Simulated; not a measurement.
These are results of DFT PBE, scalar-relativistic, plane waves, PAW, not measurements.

Settings: cutoff 420 eV, Γ-centred mesh 10×10×10 on the computed 4-atom cell, Gaussian smearing of 0.10 eV; no spin polarisation.

Structure with the computed forces (eV/Å) in the last three columns:

```xyz
4
Lattice="3.6623 0.0000 0.0000 0.0000 3.6623 0.0000 0.0000 0.0000 3.7197" Properties=species:S:1:pos:R:3:forces:R:3 pbc="T T T" pressure_GPa=19.35
Cd    0.0000    0.0000    0.0418    0.0000    0.0000   -0.8400
Cu    0.0000    1.8312    1.8325    0.0000    0.0000    0.5460
Cu    1.8312    0.0000    1.8325    0.0000    0.0000    0.5460
Cu    1.8312    1.8312    0.0129    0.0000    0.0000   -0.2510
```

Stress tensor (GPa, compression positive):

```
19.67  0.00  0.00
 0.00 19.67  0.00
 0.00  0.00 18.71
```

Cost: the PBE single point behind this (4 atoms in its input) took 26 s (wall time) on one thread (processor not recorded). The program was a development build.
